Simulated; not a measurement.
FeSb2:

```
Sb Fe
1.0
     5.82300    0.00000    0.00000
     0.00000    6.52300    0.00000
     0.00000    0.00000    3.19400
Sb Fe
4 2
Direct
  0.31180 0.14370 0.50000
  0.68820 0.85630 0.50000
  0.81180 0.35630 0.00000
  0.18820 0.64370 0.00000
  0.50000 0.50000 0.50000
  0.00000 0.00000 0.00000
```

Base run:

- Program: an electronic-structure code
- Functional: PBEsol
- Potentials or basis: built-in PAW
- Cutoff: 420 eV (not typed: the program's choice for these potentials)
- k mesh: 4 × 4 × 7
- Occupations: fermi-dirac, width 0.05 eV
- Spin: collinear spin, ferromagnetic start
- Starting moments: [0.0, 0.0, 0.0, 0.0, 2.25, 2.25] μB
- Fixed moment: 4.5 μB

Its results: pressure 3.1 GPa; site moments Sb +0.02; Fe +2.13 μB; largest force 0.403 eV/Å.

**Question.** The run is repeated on the same cell with these changes: fixed moment from 4.5 μB to 12 μB; moments at the start from [0.0, 0.0, 0.0, 0.0, 2.25, 2.25] to [0.0, 0.0, 0.0, 0.0, 6.0, 6.0]. What comes out?

**Answer.** Pressure 24.7 GPa; site moments Sb +0.42; Fe +3.57 μB; largest force 0.447 eV/Å.

Caveats: the total moment is fixed, so each spin has its own Fermi level; only a ferromagnetic start was run, and an antiferromagnetic order may lie lower in energy; the PAW data sets come from PBE, with cores solved anew for the run's functional, which leaves a small shift of forces and pressure; the thresholds are loose for stress.

Of two timed runs behind this (PBEsol single point; inputs of 6 atoms), the shorter needed 24 s of wall time and the longer 25 s, on 2 threads of Arm Neoverse V1. Launch command: `dft run input.yaml --threads 2 --pin off --max-ram 5632MiB --backend cpu --events-out ev --progress --plain --runs-dir out`. The hosts were shared, and the program was a development build.
